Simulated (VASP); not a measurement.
# NaHF2 (P1) in VASP: a series of runs

The runs below take NaHF2 through single point, with LDA.

Everything below comes from runs of VASP 6.6.1. Logs are shortened: lines on timing, memory, paths and dates and some standing lists are left out, and cuts for length are marked.

## Step 1: The cell of the first run

The typed cell holds 4 atoms: a = 4.917 Å, b = 4.917 Å, c = 4.917 Å, α = 39.79°, β = 39.79°, γ = 39.79°.

## Step 2: Single point, LDA (atom 3 moved 0.30 Å)

Contents of INCAR:

```
ALGO = Fast
EDIFF = 1E-6
ENCUT = 520
GGA = CA
ISIF = 2
ISMEAR = 0
LASPH = True
LCHARG = True
LELF = True
LREAL = False
LVHAR = True
LWAVE = False
NBANDS = 19
NELM = 100
PREC = Accurate
SIGMA = 0.05
```

Contents of KPOINTS:

```
k-points
0
Gamma
  9 9 9
```

Contents of POSCAR:

```
NaHF2
1.0
    1.6730458035      0.9659334450      4.5215772317
   -1.6730458035      0.9659334450      4.5215772317
    0.0000000000     -1.9318668900      4.5215772317
Na H F
1 1 2
Direct
   -0.0224486395      0.0138188292      0.0142803872
    0.4775513605      0.5138188292      0.5142803872
    0.4835467959      0.3747443897      0.3733597157
    0.5613504832      0.5976179519      0.5980795099
```

Potentials or basis: VASP PAW LDA potentials, release 64 (Na_pv, H, F).

Command:

```bash
$ cat potpaw_LDA.64/Na_pv/POTCAR potpaw_LDA.64/H/POTCAR potpaw_LDA.64/F/POTCAR > POTCAR
$ mpirun -np 1 vasp_std > vasp.out
```

OUTCAR:

```text
EDIFF = 1E-6
   ENCUT = 520
   GGA = CA
   ISIF = 2
   ISMEAR = 0
   LASPH = True
   LREAL = False
   NELM = 100
   PREC = Accurate

 ion  position               nearest neighbor table
   1  0.978  0.014  0.014-   3 1.94   4 2.24   4 2.24   4 2.24   3 2.32   3 2.33
   2  0.478  0.514  0.514-   4 1.14   3 1.27
   3  0.484  0.375  0.373-   2 1.27   1 1.94   1 2.32   1 2.33
   4  0.561  0.598  0.598-   2 1.14   1 2.24   1 2.24   1 2.24

  LATTYP: Found a trigonal (rhomboedric) cell.
 ALAT       =     4.9169879340
 COS(alpha) =     0.7684486207

  Lattice vectors:

 A1 = (   1.6730458035,   0.9659334450,   4.5215772317)
 A2 = (  -1.6730458035,   0.9659334450,   4.5215772317)
 A3 = (   0.0000000000,  -1.9318668900,   4.5215772317)

Analysis of symmetry for initial positions (statically):
=====================================================================
 Subroutine PRICEL returns:
 Original cell was already a primitive cell.

 Routine SETGRP: Setting up the symmetry group for a
 trigonal (rhombohedral) supercell.

 Subroutine GETGRP returns: Found  1 space group operations
 (whereof  1 operations were pure point group operations)
 out of a pool of 12 trial point group operations.

The static configuration has the point symmetry C_1 .

Analysis of symmetry for dynamics (positions and initial velocities):
=====================================================================
 Subroutine PRICEL returns:
 Original cell was already a primitive cell.

 Routine SETGRP: Setting up the symmetry group for a
 trigonal (rhombohedral) supercell.

 Subroutine GETGRP returns: Found  1 space group operations
 (whereof  1 operations were pure point group operations)
 out of a pool of 12 trial point group operations.

The dynamic configuration has the point symmetry C_1 .

 Subroutine INISYM returns: Found  1 space group operations
 (whereof  1 operations are pure point group operations),
 and found     1 'primitive' translations

----------------------------------------------------------------------------------------

                                     Primitive cell

  volume of cell :      43.8426

  direct lattice vectors                    reciprocal lattice vectors
     1.673045803  0.965933445  4.521577232     0.298856133  0.172544669  0.073720588
    -1.673045803  0.965933445  4.521577232    -0.298856133  0.172544669  0.073720588
     0.000000000 -1.931866890  4.521577232     0.000000000 -0.345089338  0.073720588

  length of vectors
     4.916987934  4.916987934  4.916987934     0.352875866  0.352875866  0.352875866

  position of ions in fractional coordinates (direct lattice)
     0.977551361  0.013818829  0.014280387
     0.477551361  0.513818829  0.514280387
     0.483546796  0.374744390  0.373359716
     0.561350483  0.597617952  0.598079510

  ion indices of the primitive-cell ions
   primitive index   ion index
                 1           1
                 2           2
                 3           3
                 4           4

----------------------------------------------------------------------------------------

 KPOINTS: k-points

Automatic generation of k-mesh.
 Grid dimensions read from file:
 generate k-points for:    9    9    9

 Generating k-lattice:

  Cartesian coordinates                     Fractional coordinates (reciprocal lattice)
     0.033206237  0.019171630  0.008191176     0.111111111 -0.000000000  0.000000000
    -0.033206237  0.019171630  0.008191176    -0.000000000  0.111111111  0.000000000
     0.000000000 -0.038343260  0.008191176     0.000000000  0.000000000  0.111111111

  Length of vectors
     0.039208430  0.039208430  0.039208430

  Shift w.r.t. Gamma in fractional coordinates (k-lattice)
     0.000000000  0.000000000  0.000000000

 Subroutine IBZKPT returns following result:
 ===========================================

 Found    365 irreducible k-points:

 Following reciprocal coordinates:
            Coordinates               Weight
  0.000000  0.000000  0.000000      1.000000
  0.111111 -0.000000  0.000000      2.000000
 -0.000000  0.111111  0.000000      2.000000
  0.000000  0.000000  0.111111      2.000000
  0.222222 -0.000000  0.000000      2.000000
 -0.000000  0.222222  0.000000      2.000000
[... 16 lines left out ...]
  0.333333  0.111111 -0.000000      2.000000
 -0.333333 -0.000000 -0.111111      2.000000
 [... further k-points ...]
   k-points           NKPTS =    365   k-points in BZ     NKDIM =    365   number of bands    NBANDS=     19
   number of dos      NEDOS =    301   number of ions     NIONS =      4
   total plane-waves  NPLWV =  64000
   dimension x,y,z NGX =    40 NGY =   40 NGZ =   40
   dimension x,y,z NGXF=    80 NGYF=   80 NGZF=   80
   ions per type =               1   1   2
   NGX,Y,Z   is equivalent  to a cutoff of  13.52, 13.52, 13.52 a.u.
   NGXF,Y,Z  is equivalent  to a cutoff of  27.05, 27.05, 27.05 a.u.
 SYSTEM =  unknown system
   PREC   = accura    normal or accurate (medium, high low for compatibility)
   ISTART =      0    job   : 0-new  1-cont  2-samecut
   ICHARG =      2    charge: 1-file 2-atom 10-const
   ISPIN  =      1    spin polarized calculation?
   LNONCOLLINEAR =      F non collinear calculations
   LSORBIT =      F    spin-orbit coupling
   LASPH  =      T    aspherical Exc in radial PAW
   ENCUT  =  520.0 eV  38.22 Ry    6.18 a.u.   9.14  9.14  9.14*2*pi/ulx,y,z
   NELM   =    100;   NELMIN=  2; NELMDL= -5     # of ELM steps
   EDIFF  = 0.1E-05   stopping-criterion for ELM
   LREAL  =      F    real-space projection
   EDIFFG = 0.1E-04   stopping-criterion for IOM
   NSW    =      0    number of steps for IOM
   IBRION =     -1    ionic relax: 0-MD 1-quasi-New 2-CG
   NFREE  =      0    steps in history (QN), initial steepest desc. (CG)
   ISIF   =      2    stress and relaxation
   ISYM   =      2    0-nonsym 1-usesym 2-fastsym
   POTIM  = 0.5000    time-step for ionic-motion
   TEBEG  =    0.0;   TEEND  =   0.0 temperature during run
   PSTRESS=    0.0 pullay stress
   NELECT =      22.0000    total number of electrons
   NUPDOWN=      -1.0000    fix difference up-down
   EMIN   =  10.00;   EMAX   =-10.00  energy-range for DOS
   EFERMI =   0.00;   METHOD = LEGACY
   ISMEAR =     0;   SIGMA  =   0.05  broadening in eV -4-tet -1-fermi 0-gaus
   EFERMI_NEDOS =   21; number of points for ismear=-14 and -15
   IALGO  =     68    algorithm
   IMIX   =      4    mixing-type and parameters
     AMIX     =   0.40;   BMIX     =  1.00
     AMIX_MAG =   1.60;   BMIX_MAG =  1.00
  volume/ion in A,a.u.               =      10.96        73.97
  Fermi-wavevector in a.u.,A,eV,Ry     =   1.300919  2.458381 23.026373  1.692391
  Thomas-Fermi vector in A             =   2.432087
   LORBIT       =      0    0 simple, 1 ext, 2 COOP (PROOUT), +10 PAW based schemes
   GGA     = CA    functional components
   LHFCALC =     F    Hartree Fock is set to
   AEXX    =    0.0000 exact exchange contribution
   IVDW    =     0    specifies the selected vdW correction
   LEPSILON=     F    determine dielectric tensor
   LRPA    =     F    only Hartree local field effects (RPA)
 non-spin polarized calculation
 RMM-DIIS sequential band-by-band and
 Gauss-broadening in eV      SIGMA  =   0.05
  energy-cutoff  :      520.00
  volume of cell :       43.84
 maximum number of plane-waves:      1199
 NGX is ok and might be reduce to    40
   NGX = 19   NGY = 19   NGZ = 19

 number of electron      22.0000006 magnetization

 Free energy of the ion-electron system (eV)
  ---------------------------------------------------
  ext. energy  EPLUGINS =         0.00000000
  ---------------------------------------------------
  free energy    TOTEN  =       -18.48999505 eV

  energy without entropy =      -18.48999505  energy(sigma->0) =      -18.48999505

 E-fermi :  -3.5461     XC(G=0):  -9.2506

 val. band max:       -3.7751390256   @ k =   0.4444   0.4444   0.4444
 cond. band min:       2.7753394270   @ k =   0.0000   0.0000   0.0000
 fundamental gap:      6.5504784526
 Fermi energy:        -3.5460816939

 k-point     1 :       0.0000    0.0000    0.0000
  band No.  band energies     occupation
      1     -24.0356      2.00000
      2     -23.0635      2.00000
      3     -21.7406      2.00000
      4     -21.7405      2.00000
      5     -21.3198      2.00000
      6      -8.7653      2.00000
[... 11 lines left out ...]
     18      17.5524      0.00000
     19      17.8627      0.00000

 k-point     2 :       0.1111   -0.0000    0.0000
  band No.  band energies     occupation
      1     -24.0457      2.00000
      2     -23.0425      2.00000
      3     -21.7442      2.00000
      4     -21.7202      2.00000
      5     -21.3424      2.00000
      6      -8.7227      2.00000
[... 11 lines left out ...]
     18      16.8742      0.00000
     19      17.5046      0.00000

 k-point     3 :      -0.0000    0.1111    0.0000
  band No.  band energies     occupation
      1     -24.0393      2.00000
      2     -23.0411      2.00000
      3     -21.7539      2.00000
      4     -21.7210      2.00000
      5     -21.3407      2.00000
      6      -8.7066      2.00000
[... 11 lines left out ...]
     18      16.8788      0.00000
     19      17.7304      0.00000

 k-point     4 :       0.0000    0.0000    0.1111
  band No.  band energies     occupation
      1     -24.0391      2.00000
      2     -23.0410      2.00000
      3     -21.7539      2.00000
      4     -21.7212      2.00000
      5     -21.3407      2.00000
      6      -8.7063      2.00000
[... 11 lines left out ...]
     18      16.8811      0.00000
     19      17.7266      0.00000

 k-point     5 :       0.2222   -0.0000    0.0000
  band No.  band energies     occupation
      1     -24.0711      2.00000
      2     -22.9818      2.00000
      3     -21.7536      2.00000
      4     -21.6872      2.00000
      5     -21.3874      2.00000
      6      -8.6141      2.00000
[... 11 lines left out ...]
     18      15.8254      0.00000
     19      17.3174      0.00000

 k-point     6 :      -0.0000    0.2222    0.0000
  band No.  band energies     occupation
      1     -24.0483      2.00000
      2     -22.9789      2.00000
      3     -21.7672      2.00000
      4     -21.7038      2.00000
      5     -21.3865      2.00000
      6      -8.5527      2.00000
[... 11 lines left out ...]
     18      16.1282      0.00000
     19      17.4427      0.00000

 k-point     7 :       0.0000    0.0000    0.2222
  band No.  band energies     occupation
      1     -24.0478      2.00000
      2     -22.9788      2.00000
      3     -21.7671      2.00000
      4     -21.7042      2.00000
      5     -21.3869      2.00000
      6      -8.5515      2.00000
[... 11 lines left out ...]
     18      16.1127      0.00000
     19      17.4465      0.00000

 k-point     8 :       0.3333    0.0000    0.0000
  band No.  band energies     occupation
      1     -24.1005      2.00000
      2     -22.8979      2.00000
      3     -21.7642      2.00000
      4     -21.7054      2.00000
      5     -21.3968      2.00000
      6      -8.4899      2.00000
[... 256 lines left out ...]
 k-point    20 :      -0.1111   -0.2222   -0.0000
  band No.  band energies     occupation
      1     -24.0207      2.00000
      2     -23.0337      2.00000
      3     -21.7674      2.00000
      4     -21.7059      2.00000
      5     -21.3610      2.00000
      6      -8.5786      2.00000
[... 11 lines left out ...]
     18      16.2897      0.00000
     19      17.3393      0.00000

 k-point    21 :       0.1111    0.0000    0.2222
  band No.  band energies     occupation
      1     -24.0206      2.00000
      2     -23.0337      2.00000
      3     -21.7674      2.00000
      4     -21.7058      2.00000
      5     -21.3612      2.00000
      6      -8.5770      2.00000
[... 11 lines left out ...]
     18      16.2921      0.00000
     19      17.3405      0.00000

 k-point    22 :      -0.0000   -0.1111   -0.2222
  band No.  band energies     occupation
      1     -24.0605      2.00000
      2     -22.9779      2.00000
      3     -21.7574      2.00000
      4     -21.6929      2.00000
      5     -21.4066      2.00000
      6      -8.5301      2.00000
[... 11 lines left out ...]
     18      16.1661      0.00000
     19      17.1549      0.00000

 k-point    23 :       0.3333    0.1111   -0.0000
  band No.  band energies     occupation
      1     -24.0612      2.00000
      2     -22.9720      2.00000
      3     -21.7713      2.00000
      4     -21.6864      2.00000
      5     -21.3800      2.00000
      6      -8.5065      2.00000
[... 11 lines left out ...]
     18      15.8865      0.00000
     19      16.9373      0.00000

 k-point    24 :      -0.3333   -0.0000   -0.1111
  band No.  band energies     occupation
      1     -24.0615      2.00000
      2     -22.9720      2.00000
      3     -21.7712      2.00000
      4     -21.6867      2.00000
      5     -21.3795      2.00000
      6      -8.5057      2.00000
[... 11 lines left out ...]
     18      15.8902      0.00000
     19      16.9341      0.00000

 [... further k-points ...]

------------------------ aborting loop because EDIFF is reached ----------------------------------------

  FORCE on cell =-STRESS in cart. coord.  units (eV):
  Direction    XX          YY          ZZ          XY          YZ          ZX
  --------------------------------------------------------------------------------------
  -------------------------------------------------------------------------------------
  Total        1.0422489      0.2690458     -1.9499141      0.6552217     -0.5038512     -0.8745947
  in kB       38.0877910      9.8319708    -71.2573764     23.9443260    -18.4126629    -31.9610593
  external PRESSURE =      -7.7792049 kB  Pullay stress =       0.0000000 kB

 VOLUME and BASIS-vectors are now :
 -----------------------------------------------------------------------------
  energy-cutoff  :      520.00
  volume of cell :       43.84
      direct lattice vectors                 reciprocal lattice vectors
     1.673045803  0.965933445  4.521577232     0.298856133  0.172544669  0.073720588
    -1.673045803  0.965933445  4.521577232    -0.298856133  0.172544669  0.073720588
     0.000000000 -1.931866890  4.521577232     0.000000000 -0.345089338  0.073720588

 POSITION                                       TOTAL-FORCE (eV/Angst)
 -----------------------------------------------------------------------------------
      1.61237      0.93001      4.54713         1.046963      0.605252     -0.523998
     -0.06068     -0.03592      6.80792         0.607956      0.360081     -0.061710
      0.18203      0.10777      5.56900        -1.498790     -0.873278      1.905923
     -0.06068     -0.03592      7.94463        -0.156129     -0.092056     -1.320216
 -----------------------------------------------------------------------------------
    total drift:                                0.000348      0.000161     -0.000291

  FREE ENERGIE OF THE ION-ELECTRON SYSTEM (eV)
  ---------------------------------------------------
  free  energy   TOTEN  =       -18.4899950490 eV

  energy  without entropy=      -18.4899950490  energy(sigma->0) =      -18.48999505
```

Run time: 7.9 min. Hardware: 1 thread of AMD EPYC 9R45 (Zen 5), shared host; peak memory 0.35 GiB.

What came out:

```
Free energy            : -18.4900 eV
Pressure               : -0.8 GPa
Largest force          : 2.577 eV/Å
Band gap on the k mesh : 6.55 eV, indirect (least direct gap 6.74 eV)
```

Forces on the atoms (eV/Å):
```
Na   1.047  0.605 -0.524
H    0.608  0.360 -0.062
F   -1.499 -0.873  1.906
F   -0.156 -0.092 -1.320
```

Stress tensor (GPa, compression positive):
```
 3.81  2.39 -3.20
 2.39  0.98 -1.84
-3.20 -1.84 -7.13
```

Caveat: an odd mesh through Γ misses points on the zone boundary, where band edges often lie; forces of over 1 eV/Å show positions far from the minimum, so gaps and moduli don't describe the material at rest.

## Step 3: Single point, LDA (atom 3 moved 0.30 Å; relaxed back)

Contents of INCAR:

```
SYSTEM = NaHF2
ALGO = Fast
EDIFF = 1E-6
ENCUT = 520
ISIF = 2
ISMEAR = 0
LASPH = .TRUE.
LCHARG = .TRUE.
LELF = .TRUE.
LREAL = .FALSE.
LVHAR = .TRUE.
LWAVE = .FALSE.
NBANDS = 19
NELM = 100
PREC = Accurate
SIGMA = 0.05
```

Contents of KPOINTS:

```
k-points
0
G
  9 9 9
  0 0 0
```

Contents of POSCAR:

```
NaHF2
1.0
    1.6687742952      0.9634523979      4.5200460948
   -1.6767521267      0.9644287082      4.5227894354
   -0.0031434062     -1.9343558533      4.5228009495
Na H F
1 1 2
Direct
   -0.0000032523     -0.0000006353     -0.0000006166
    0.5000018486      0.5000025359      0.5000025648
    0.4167728836      0.4159285570      0.4159251203
    0.5832285202      0.5840695424      0.5840729316
```

Potentials or basis: VASP PAW LDA potentials, release 64 (Na_pv, H, F).

Command:

```bash
$ cat potpaw_LDA.64/Na_pv/POTCAR potpaw_LDA.64/H/POTCAR potpaw_LDA.64/F/POTCAR > POTCAR
$ mpirun -np 1 vasp_std > vasp.out
```

Wall time 4.2 min (1 thread of AMD EPYC 9R45 (Zen 5), shared host); peak memory 0.26 GiB.

The run converged. Its results:

```
Free energy            : -18.7771 eV
Pressure               : 0.2 GPa
Largest force          : 0.098 eV/Å
Band gap on the k mesh : 6.87 eV, indirect (least direct gap 7.07 eV)
```

Forces in eV/Å, atoms in the order of the input:
```
Na   0.000  0.000  0.000
H    0.000  0.000 -0.001
F    0.000  0.000 -0.098
F    0.000  0.000  0.098
```

Stress tensor (GPa, compression positive):
```
-0.15  0.00  0.01
 0.00 -0.16  0.00
 0.01  0.00  0.82
```

Levels at points of the mesh, in eV from the valence-band top:
```tsv
k point	band 9	band 10	band 11	band 12	band 13	band 14
(0.00, 0.00, 0.00)	-0.28	-0.28	-0.20	6.87	13.26	14.61
```

Caveat: an odd mesh through Γ misses points on the zone boundary, where band edges often lie.
